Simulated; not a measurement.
The calculation used DFT PBE, scalar-relativistic, plane waves, PAW. Settings: cutoff 420 eV, Γ-centred meshes no coarser than 0.19 Å⁻¹ for metals and 0.3 Å⁻¹ for insulators (2π included), Gaussian smearing.

All energies are static (0 K, no zero-point motion). The comparison covers the computed candidates alone. The k mesh leaves about 4 meV/atom of noise in metals. No run is spin-polarised.

(1) Which is lower for GeMo3, the A15 or the ReO3 structure, and by how much?

(2) Which is lower for GeMo3, the Cu3Au (L1_2) or the Li3N structure, and by how much?

(3) Which is lower for GeMo3, the TiAl3 (D0_22) or the Cu3Au (L1_2) structure, and by how much?

Answers

(1) The A15 structure, by 2610 meV/atom. It takes 15.2 Å³/atom against 25.3.

(2) The Cu3Au (L1_2) structure, by 1145 meV/atom. It takes 15.4 Å³/atom against 20.4.

(3) The TiAl3 (D0_22) structure, by 53 meV/atom. It takes 15.5 Å³/atom against 15.4.

Cost: 7 of the runs behind this (PBE cell relaxation) needed 2.9 s to 3.9 min of wall time each (median 54 s), on 1 to 4 threads of various Arm Neoverse and Intel Xeon processors (where recorded). Some hosts were shared, and the program was a development build.
